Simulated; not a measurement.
A plane-wave DFT run (scalar-relativistic PAW potentials unless the input names others): input and command.

```yaml
crystal:
  lattice:
    - [-2.03, -2.03, 0.0]
    - [2.03, -2.03, 0.0]
    - [0.0, 0.0, 12.18]
  atoms:
    - { symbol: Wx, position: [0.0, 0.0, 0.0] }
    - { symbol: W, position: [0.5, 0.5, 0.1666666667] }
    - { symbol: W, position: [0.0, 0.0, 0.3333333333] }
    - { symbol: W, position: [0.5, 0.5, 0.5] }
    - { symbol: W, position: [0.0, 0.0, 0.6666666667] }
    - { symbol: W, position: [0.5, 0.5, 0.8333333333] }
basis:
  ecutwfc: 420
kpoints:
  mp_grid: { grid: [16, 16, 4] }
hamiltonian:
  xc: pbesol
scf:
  occupations: { method: gaussian, width: 0.15 }
  max_iter: 60
output:
  forces: true
  eigenvalues: true
  stress: true
```

```bash
dft run input.yaml --threads 2 --pin off --max-ram 5120MiB --backend cpu --events-out ev --progress --plain --runs-dir out
```

Question: Will this input run?

Answer: The program refuses it, because of an unknown element (crystal.atoms[0].symbol: "W" → "Wx"). With the sound run's settings it is accepted.

Abridged log:
```
Error: YAML parse error: error: line 7 column 17: `Wx` is not an element symbol (H … Og, case-exact)
 --> <input>:7:17
  |
5 |     - [0.0, 0.0, 12.18]
6 |   atoms:
7 |     - { symbol: Wx, position: [0.0, 0.0, 0.0] }
  |                 ^ `Wx` is not an element symbol (H … Og, case-exact)
8 |     - { symbol: W, position: [0.5, 0.5, 0.1666666667] }
9 |     - { symbol: W, position: [0.0, 0.0, 0.3333333333] }
  |
```